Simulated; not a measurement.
# K₂S₂O₇: Field gradients at the nuclei

The cell is a computed structure from the Materials Project (it need not be an observed phase), atoms as given.

Space group C2/c (No. 15); a = 12.2482, b = 7.2723, c = 7.2622 Å, β = 93.92°.

```csv
site,Wyckoff,site symmetry,x,y,z
K,8f,1,0.3531,0.1470,0.1419
S,8f,1,0.3968,0.3203,0.6379
O9,8f,1,0.1688,0.9744,0.9257
O11,8f,1,0.6528,0.7930,0.2267
O14,8f,1,0.4427,0.7875,0.9946
O15,4e,2,0.5000,0.5742,0.2500
```

One atom of each set is listed; the run and its k-mesh use a cell of 22 atoms with edges of 7.12, 7.12, 7.26 Å.

Level of theory: DFT, r2SCAN, plane waves and PAW, scalar-relativistic, 500 eV cutoff, Γ-centred 4×4×3 k-points, Fermi–Dirac smearing 0.02 eV.

V_zz is the principal component of the electric field gradient with the largest magnitude, η = (V_xx − V_yy)/V_zz and C_Q = eQV_zz/h.

K-41: I = 3/2, Q = 73.40 mb; 33S: I = 3/2, Q = -69.40 mb; ¹⁷O: I = 5/2, Q = -25.58 mb. Quadrupole moments are those of Pyykkö's year-2017 table.

(1) What field gradients does the calculation give at each kind of site?

Answers

(1) 

| site | atoms | first shell | V_zz (10²¹ V/m²) | η | C_Q (MHz) |
| --- | --- | --- | --- | --- | --- |
| K | 4 | 9 O at 2.71–3.28 Å; also 1 K at 3.49 Å, 1 O at 3.65 Å | 1.31 | 0.83 | 2.32 |
| S | 4 | 4 O at 1.44–1.65 Å | 8.04 | 0.11 | -13.5 |
| O9 | 4 | 1 S at 1.44 Å; also 3 K at 2.81–3.28 Å | 12.47 | 0.27 | -7.72 |
| O11 | 4 | 1 S at 1.45 Å; also 3 K at 2.71–2.78 Å | 12.63 | 0.19 | -7.81 |
| O14 | 4 | 1 S at 1.45 Å; also 3 K at 2.76–3.06 Å | 12.73 | 0.22 | -7.87 |
| O15 | 2 | 2 S at 1.65 Å, angle 124° | 17.03 | 0.78 | -10.5 |

At O9, O11 and O14 V_zz points along its bond to S (within 3°) in each case.

The largest force is 0.4 eV/Å, so the atoms aren't at the calculated equilibrium and relaxing them would move these values.

Cost: the run behind this (22 atoms in its input) needed 1.8 min (wall time) on one thread of Arm Neoverse V1. Command: `dft run input.yaml --threads 1 --pin off --max-ram 2560MiB --backend cpu --events-out ev --progress --plain --runs-dir out`. The host was shared, and the program was a development build.
